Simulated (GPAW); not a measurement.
Write an ASE script for GPAW 26.7.0 that does the following.

- Task: band structure
- Functional: revPBE
- Potentials or basis: the program's PAW data sets (release 1.2.1) made for this functional
- Cutoff: 600 eV
- Basis: pw
- k mesh: 9 × 9 × 7
- Occupations: fermi-dirac, width 0.05 eV
- Spin: collinear spin, ferromagnetic start
- Starting moments: [0.0, 4.0] μB
- Maxiter: 150
- Band path: GXMGZRAZ,XR,MA
- Band points: 60

The system is MnPt.

```
Pt Mn
1.0
     2.83000    0.00000    0.00000
     0.00000    2.83000    0.00000
     0.00000    0.00000    3.66000
Pt Mn
1 1
Direct
  0.50000 0.50000 0.50000
  0.00000 0.00000 0.00000
```

These files were run (other wordings do the same):

run.py

```python
from ase import Atoms
from ase.dft.bandgap import bandgap
from ase.io import write
from ase.units import GPa
from gpaw import GPAW, PW

atoms = Atoms(['Pt', 'Mn'],
              cell=[[2.83, 0.0, 0.0],
                    [0.0, 2.83, 0.0],
                    [0.0, 0.0, 3.66]],
              scaled_positions=[[0.5, 0.5, 0.5],
                                [0.0, 0.0, 0.0]],
              pbc=True)
atoms.set_initial_magnetic_moments([0.0, 4.0])

calc = GPAW(mode=PW(600),
            xc='revPBE',
            kpts={'size': (9, 9, 7), 'gamma': True},
            occupations={'name': 'fermi-dirac', 'width': 0.05},
            nbands=29,
            convergence={'density': 1e-05, 'energy': 1e-05},
            maxiter=150,
            txt='gpaw.txt')
atoms.calc = calc
energy = atoms.get_potential_energy()
forces = atoms.get_forces()
stress = atoms.get_stress()
calc.write('gs.gpw')
write('result.traj', atoms)
print(f'Energy: {energy:.6f} eV')
print('Forces (eV/A):')
print(forces.round(4))
print('Stress (GPa):', (stress / GPa).round(3))
print('Moments:', calc.get_magnetic_moments().round(3))
print('Fermi level:', round(calc.get_fermi_level(), 4), 'eV')
print(f'Gap: {bandgap(calc)[0]:.4f} eV, direct: {bandgap(calc, direct=True)[0]:.4f} eV')

path = atoms.cell.bandpath('GXMGZRAZ,XR,MA', npoints=60, eps=1e-4)
bs_calc = calc.fixed_density(kpts=path, symmetry='off', nbands=40,
                             convergence={'bands': 'CBM+6.0', 'eigenstates': 1e-6}, txt='bands.txt')
bs = bs_calc.band_structure()
bs.write('bs.json')
print(f'Gap on the path: {bandgap(bs_calc)[0]:.4f} eV')
```

Potentials or basis: the program's PAW data sets (release 1.2.1) made for this functional, pw.

Launch:

```bash
$ OMP_NUM_THREADS=1 python run.py
```

It gave:

| Quantity | Value |
| --- | --- |
| Pressure | 8.6 GPa |
| Band gap along the path | none (metal or under the smearing width) |
| Net moment | 4.17 μB per cell |
| Site moments | Pt +0.35; Mn +3.66 μB |

Caveat: spin-orbit coupling is left out, which moves the levels of the heavy elements.

It took 100 s on 1 thread of Arm Neoverse V1 (shared host), peak memory 0.32 GiB.
